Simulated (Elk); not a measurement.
An Elk run on LuSe with settings drawn from a wide range, so not all are converged; totals and levels move with the basis, and no second program has checked them. Method: DFT, LDA (Perdew-Zunger), all-electron APW+lo, Dirac cores, scalar-relativistic bands (Elk 11.2.3 with local patches). Elk's input is in atomic units.

Command: `OMP_NUM_THREADS=1 elk` The run took 33 s on 1 thread of Arm Neoverse N1, with other jobs on the host, peak memory 0.11 GiB.

```
tasks
  0
  110
  115
  195

xctype
  2

rgkmax
  8

gmaxvr
  18

lmaxapw
  8

lmaxo
  8

lmaxi
  4

nrmtscf
  1.5

nempty
  8

epspot
  1e-07

epsengy
  1e-05

maxscl
  100

swidth
  0.004

stype
  3

lradstp
  4

mixtype
  3

hmaxvr
  4

tforce
  .true.

sppath
  './'

avec
  0.00000000000 5.23319593086 5.23319593086
  5.23319593086 0.00000000000 5.23319593086
  5.23319593086 5.23319593086 0.00000000000

atoms
  2
  'Lu.in'
  1
  0.000000000000 0.000000000000 0.000000000000   0.000 0.000 0.000
  'Se.in'
  1
  0.500000000000 0.500000000000 0.500000000000   0.000 0.000 0.000

ngridk
  5 5 5
```

Muffin-tin radii in the species files: Se 2.02, Lu 2.35 bohr.

The cell comes from COD entry 1538176, which wasn't checked; take it as a given geometry. The listed cell was then made from it by scaling, straining or moving an atom.

Spin–orbit coupling is left out, though it moves levels of the heavy atoms by tenths of an eV or more.

INFO.OUT:

```
┌─────────────────────────┐
│ Elk code version 11.2.3 │
└─────────────────────────┘

All units are atomic (Hartree, Bohr, etc.)

┌─────────────────────────────────────────────────┐
│ Ground-state run starting from atomic densities │
└─────────────────────────────────────────────────┘

Lattice vectors :
   0.000000000       5.233195931       5.233195931
   5.233195931       0.000000000       5.233195931
   5.233195931       5.233195931       0.000000000

Reciprocal lattice vectors :
 -0.6003200903      0.6003200903      0.6003200903
  0.6003200903     -0.6003200903      0.6003200903
  0.6003200903      0.6003200903     -0.6003200903

Unit cell volume      :    286.6361624
Brillouin zone volume :   0.8653835278

Muffin-tin inner radius fraction :   0.1000000000E-01

Nuclei treated as point charges

Species : 1 (Lu)
 parameters loaded from : Lu.in
 name : lutetium
 nuclear charge    :   -71.00000000
 electronic charge :    71.00000000
 atomic mass :    318945.3298
 muffin-tin radius :    2.350000000
 number of radial points in muffin-tin :   1049
 inner part over the whole radius :   0.9427329914E-02
 number on inner part of muffin-tin    :    753
 approximate nuclear radius :   0.9954169502E-04
 number of mesh points to nuclear radius :    410
 atomic positions (lattice), magnetic fields (Cartesian) :
  1 :   0.00000000  0.00000000  0.00000000    0.00000000  0.00000000  0.00000000

Species : 2 (Se)
 parameters loaded from : Se.in
 name : selenium
 nuclear charge    :   -34.00000000
 electronic charge :    34.00000000
 atomic mass :    143935.2749
 muffin-tin radius :    2.020000000
 number of radial points in muffin-tin :    749
 inner part over the whole radius :   0.9866411549E-02
 number on inner part of muffin-tin    :    533
 approximate nuclear radius :   0.7785908700E-04
 number of mesh points to nuclear radius :    274
 atomic positions (lattice), magnetic fields (Cartesian) :
  1 :   0.50000000  0.50000000  0.50000000    0.00000000  0.00000000  0.00000000

Total number of atoms per unit cell :    2
Total muffin-tin volume :    88.88731357
 ratio of muffin-tin to unit cell volume :   0.3101050224

Spin treatment :
 spin-unpolarised

Number of Bravais lattice symmetries :   48
Number of crystal symmetries         :   48
Crystal has inversion symmetry
Real symmetric eigensolver will be used

k-point grid :      5     5     5
k-point offset :    0.000000000       0.000000000       0.000000000
k-point set is reduced with full crystal symmetry group
Total number of k-points :       10

Muffin-tin radius times maximum |G+k| :    8.000000000
 using average radius
Maximum |G+k| for APW functions       :    3.661327231
Maximum (1/2)|G+k|²                   :    6.702658547
Maximum |G| for potential and density :    18.00000000
Constant for pseudocharge density :   11
 order of it for each species :   18  18
 order of it for pair densities of each species (exact exchange by exxq0 0: 20) :   15  11
Radial integration step length :    4

G-vector grid sizes :     45    45    45
Number of G-vectors :    28325

Maximum angular momentum used for
 APW functions            :    8
 outer part of muffin-tin :    8
 inner part of muffin-tin :    4

Total nuclear charge    :   -105.0000000
Total core charge       :    64.00000000
Total valence charge    :    41.00000000
Total excess charge     :    0.000000000
Total electronic charge :    105.0000000

Effective Wigner radius, rₛ :   0.8669971918

Number of empty states         :     16
Total number of valence states :     37
Total number of core states    :     64

Third-order local-orbitals added for an l without core states : T
Total number of local-orbitals :     54

Exchange-correlation functional :      2     0     0
 Perdew-Zunger/Ceperley-Alder, Phys. Rev. B 23, 5048 (1981)
 gradient requirement :    0
 local density approximation (LDA)

Smearing type :    3
 Fermi-Dirac
Smearing width :   0.4000000000E-02
Effective electronic temperature (K) :    1263.100099

Mixing type :    3
 Broyden mixing, J. Phys. A: Math. Gen. 17, L317 (1984)

Kohn-Sham potential initialised from atomic data

┌──────────────────────────────┐
│ Self-consistent loop started │
└──────────────────────────────┘

┌─────────────────┐
│ Loop number : 1 │
└─────────────────┘

Energies :
 Fermi                       :     0.27975194539314
 sum of occupied eigenvalues :     -10312.305946901
 electron kinetic            :      18719.739498854
 core electron kinetic       :      18022.354570477
 Coulomb                     :     -35341.715065098
 Coulomb potential           :     -28530.218797159
 nuclear-nuclear             :     -1608.6546866400
 electron-nuclear            :     -38962.336729312
 Hartree                     :      5229.2763508539
 Madelung                    :     -21076.605666519
 xc potential                :     -501.82664859633
 exchange                    :     -367.77685175636
 correlation                 :     -10.378782875315
 electron entropic           :    -0.13691752865722E-02
 total energy                :     -17000.132570051

Density of states at Fermi energy :    28.01659038
 (states/Hartree/unit cell)

Estimated indirect band gap :   0.6539721370E-02
 from k-point 2 to k-point 1
Estimated direct band gap   :   0.1363299978E-01
 at k-point 1

Charges :
 core                        :    64.00000000
 valence                     :    41.00000000
 interstitial                :    5.120331355
 muffin-tins (core leakage)
  species : 1 (Lu)
   atom 1                    :    68.35356824     (  0.1803507957E-04)
  species : 2 (Se)
   atom 1                    :    31.52610041     (  0.7378218738E-03)
 total in muffin-tins        :    99.87966865
 total calculated charge     :    104.9992225
 total charge                :    105.0000000
 error                       :   0.7774599894E-03

┌─────────────────┐
│ Loop number : 2 │
└─────────────────┘

Energies :
 Fermi                       :     0.28068592563578
 sum of occupied eigenvalues :     -10312.299465518
 electron kinetic            :      18719.698259356
 core electron kinetic       :      18022.258675458
 Coulomb                     :     -35341.885197113
 Coulomb potential           :     -28530.082626579
 nuclear-nuclear             :     -1608.6546866400
 electron-nuclear            :     -38962.812666840
 Hartree                     :      5229.5821563674
 Madelung                    :     -21076.843883823
 xc potential                :     -501.91509829473
 exchange                    :     -367.78492208989
 correlation                 :     -10.378925600334
 electron entropic           :    -0.13683924393134E-02
 total energy                :     -17000.352153839

Density of states at Fermi energy :    27.98440416
 (states/Hartree/unit cell)

Estimated indirect band gap :   0.6696256835E-02
 from k-point 2 to k-point 1
Estimated direct band gap   :   0.1383733683E-01
 at k-point 1

Charges :
 core                        :    64.00000000
 valence                     :    41.00000000
 interstitial                :    5.119982102
 muffin-tins (core leakage)
  species : 1 (Lu)
   atom 1                    :    68.35639658     (  0.1801274900E-04)
  species : 2 (Se)
   atom 1                    :    31.52362131     (  0.7377411965E-03)
 total in muffin-tins        :    99.88001790
 total calculated charge     :    104.9992227
 total charge                :    105.0000000
 error                       :   0.7773410243E-03

RMS change in Kohn-Sham potential (target) :   0.7840058127E-01 (  0.1000000000E-06)
Absolute change in total energy (target)   :   0.2195837878     (  0.1000000000E-04)

[... loops left out ...]

┌──────────────────┐
│ Loop number : 17 │
└──────────────────┘

Energies :
 Fermi                       :     0.39147553122808
 sum of occupied eigenvalues :     -10303.464661587
 electron kinetic            :      18724.799179423
 core electron kinetic       :      18023.174901591
 Coulomb                     :     -35345.959635825
 Coulomb potential           :     -28526.276921468
 nuclear-nuclear             :     -1608.6546866400
 electron-nuclear            :     -38974.808274932
 Hartree                     :      5237.5033257465
 Madelung                    :     -21082.821175091
 xc potential                :     -501.98691954153
 exchange                    :     -367.98622999502
 correlation                 :     -10.382564291725
 electron entropic           :    -0.13441612561972E-02
 total energy                :     -16999.530594851

Density of states at Fermi energy :    26.70373433
 (states/Hartree/unit cell)

Estimated indirect band gap :   0.7659310118E-02
 from k-point 2 to k-point 10
Estimated direct band gap   :   0.1827726531E-01
 at k-point 2

Charges :
 core                        :    64.00000000
 valence                     :    41.00000000
 interstitial                :    5.115438426
 muffin-tins (core leakage)
  species : 1 (Lu)
   atom 1                    :    68.46900857     (  0.1735292767E-04)
  species : 2 (Se)
   atom 1                    :    31.41555300     (  0.7206288291E-03)
 total in muffin-tins        :    99.88456157
 total calculated charge     :    104.9992410
 total charge                :    105.0000000
 error                       :   0.7590309915E-03

RMS change in Kohn-Sham potential (target) :   0.6366088852E-08 (  0.1000000000E-06)
Absolute change in total energy (target)   :   0.3692184691E-05 (  0.1000000000E-04)

Convergence targets achieved

┌──────────────────┐
│ Loop number : 18 │
└──────────────────┘

Energies :
 Fermi                       :     0.39147552733242
 sum of occupied eigenvalues :     -10303.464661924
 electron kinetic            :      18724.799179068
 core electron kinetic       :      18023.174901397
 Coulomb                     :     -35345.959635737
 Coulomb potential           :     -28526.276921450
 nuclear-nuclear             :     -1608.6546866400
 electron-nuclear            :     -38974.808274777
 Hartree                     :      5237.5033256807
 Madelung                    :     -21082.821175012
 xc potential                :     -501.98691954204
 exchange                    :     -367.98622999261
 correlation                 :     -10.382564291676
 electron entropic           :    -0.13441612578162E-02
 total energy                :     -16999.530595115

Density of states at Fermi energy :    26.70373437
 (states/Hartree/unit cell)

Estimated indirect band gap :   0.7659310099E-02
 from k-point 2 to k-point 10
Estimated direct band gap   :   0.1827726526E-01
 at k-point 2

Charges :
 core                        :    64.00000000
 valence                     :    41.00000000
 interstitial                :    5.115438425
 muffin-tins (core leakage)
  species : 1 (Lu)
   atom 1                    :    68.46900857     (  0.1735292899E-04)
  species : 2 (Se)
   atom 1                    :    31.41555300     (  0.7206288283E-03)
 total in muffin-tins        :    99.88456158
 total calculated charge     :    104.9992410
 total charge                :    105.0000000
 error                       :   0.7590309919E-03

┌──────────────────────────────┐
│ Self-consistent loop stopped │
└──────────────────────────────┘

Warning : core states of species 2 leak from the muffin-tin :   0.7206288283E-03

Wrote STATE.OUT

Forces :
 species :    1 (Lu)
  atom :    1
   Hellmann-Feynman          :    -0.00000000    0.00000000    0.00000000
   IBS                       :     0.00000000   -0.00000000    0.00000000
   total force               :    -0.00000000    0.00000000    0.00000000
   total magnitude           :     0.00000000
 species :    2 (Se)
  atom :    1
   Hellmann-Feynman          :     0.00000000   -0.00000000   -0.00000000
   IBS                       :    -0.00000000    0.00000000    0.00000000
   total force               :     0.00000000   -0.00000000   -0.00000000
   total magnitude           :     0.00000000
```

Elk prints its gap estimates for metals too, where they mean nothing.
